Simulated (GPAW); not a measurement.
ScS:

```
Sc S
1.0
     0.00000    2.58300    2.58300
     2.58300    0.00000    2.58300
     2.58300    2.58300    0.00000
Sc S
1 1
Direct
  0.50000 0.50000 0.50000
  0.00000 0.00000 0.00000
```

Program: GPAW 26.7.0. Alike in all runs: no spin polarisation; cell as given; k mesh 9 × 9 × 9; cutoff (eV) 600.

Order these runs on this cell by their pressure, lowest first.
A. level BLYP; potentials or basis PAW data sets generated in the run's folder for this functional, pw; smearing fermi-dirac 0.05 eV; band path GXWKGLUWLK,UX; band points 100; eigensolver davidson
B. level LDA; potentials or basis the program's PAW data sets (release 1.2.1) made for this functional, pw; smearing gaussian 0.02 eV
C. level revPBE; potentials or basis the program's PAW data sets (release 1.2.1) made for this functional, pw; smearing fermi-dirac 0.05 eV; band path GXWKGLUWLK,UX; band points 60

B (-4.5 GPa), C (5.0 GPa), A (7.8 GPa).

Runs at the PBE level aren't shown here.

Wall times with 2 atoms in the input: LDA single point, 16 s; revPBE band structure, 43 s; BLYP band structure, 91 s. They ran on one thread of Arm Neoverse V1. The times give a sense of scale, and aren't a controlled comparison. The hosts were shared with other jobs.
